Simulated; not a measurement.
## GaN: energy along a strain

GaN, F-43m, a = 4.498 Å. This isn't the usual stable structure of the compound. The program: r2SCAN, PAW, 500 eV, Γ-centred 10×10×10 mesh on 2 atoms, Gaussian smearing 0.05 eV; no spin polarisation. Cell vectors (Å): 0.000 2.249 2.249; 2.249 0.000 2.249; 2.249 2.249 0.000. The cell is strained by x per cent times the pattern (0 0 0 1 0 0) in the order xx yy zz yz xz xy (engineering shears), with fractional coordinates held. y is the free energy over the start, V0 = 11.374 Å³/atom. Symmetry makes y even in x.

```tsv
x (%)	y (meV/atom)
-6.00	25.70
-3.00	6.41
0.00	0.00
0.75	0.40
1.50	1.60
2.25	3.60
3.75	10.02
4.50	14.44
5.25	?
```

Question: Fit y = c2 x² + c4 x⁴ to the other rows, get the stiffness along the pattern, and predict the missing energy.

Answer: Least squares on the rows shown. y = 0.71168 x² + 6.1853×10⁻⁵ x⁴. The clamped-ion stiffness p·C·p = 2 × 7.117 eV × 160.2 / 11.374 Å³ = 200 GPa, which is C44 in these axes. At x = 5.25 the fit asked for gives 19.66 meV/atom. The run gave 19.66 meV/atom, the same to the digits shown.

Cost: 9 runs of about 1.9 core-minutes in all, on Intel Xeon Platinum 8259CL (Skylake/Cascade Lake) (shared hosts).